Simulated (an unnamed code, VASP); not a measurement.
## Ti2O3: VASP beside the unnamed code

```
CELL_PARAMETERS angstrom
2.56300 1.47975 4.62600
-2.56300 1.47975 4.62600
0.00000 -2.95950 4.62600
ATOMIC_POSITIONS crystal
Ti 0.34672 0.34672 0.34672
Ti 0.15328 0.15328 0.15328
Ti 0.65328 0.65328 0.65328
Ti 0.84672 0.84672 0.84672
O 0.56070 0.93930 0.25000
O 0.25000 0.56070 0.93930
O 0.93930 0.25000 0.56070
O 0.43930 0.06070 0.75000
O 0.75000 0.43930 0.06070
O 0.06070 0.75000 0.43930
```

Alike in both runs: task single point; functional PBE; k mesh 6 × 6 × 6; occupations gaussian, width 0.1 eV; no spin polarisation.

|  | VASP | unnamed code |
| --- | --- | --- |
| version | VASP 6.6.1 | unnamed code |
| potentials or method | VASP PAW PBE potentials, release 64 (Ti_sv, O) | scalar-relativistic, plane waves, PAW |
| plane-wave cutoff (eV) | 520 | 420 |
| valence electrons in the cell | 84 | 84 |

```tsv
	VASP	unnamed code	unnamed code less VASP
gap on the k mesh at the Fermi level (eV)	none	none	-
pressure (GPa)	0.4	-0.3	-0.63
largest component of the traceless stress (GPa)	1.35	1.31	-0.040
rms of the force components (eV/Å)	0.043	0.052	+0.0083
```

Atom by atom the forces differ by 0.011 eV/Å (rms over components). A gap of «none» marks a metal or a gap that the smearing closes.

Caveats: semilocal functionals often make such compounds metallic where correlation or magnetic order opens a gap, which also shifts bond lengths.

Time and hardware:

|  | VASP | unnamed code |
| --- | --- | --- |
| wall time | not given | 6.2 s |
| run on | 1 core | 2 threads |
| processor | AMD EPYC 7R13 (Zen 3) | Arm Neoverse V1 |
| launch command | `mpirun -np 1 vasp_std > vasp.out` | `dft run input.yaml --threads 2 --pin off --max-ram 5120MiB --backend cpu --events-out ev --progress --plain --runs-dir out` |

Each run was timed once on a host shared with other jobs, which can slow it. A time includes anything else that the run computed. The unnamed code was a development build.
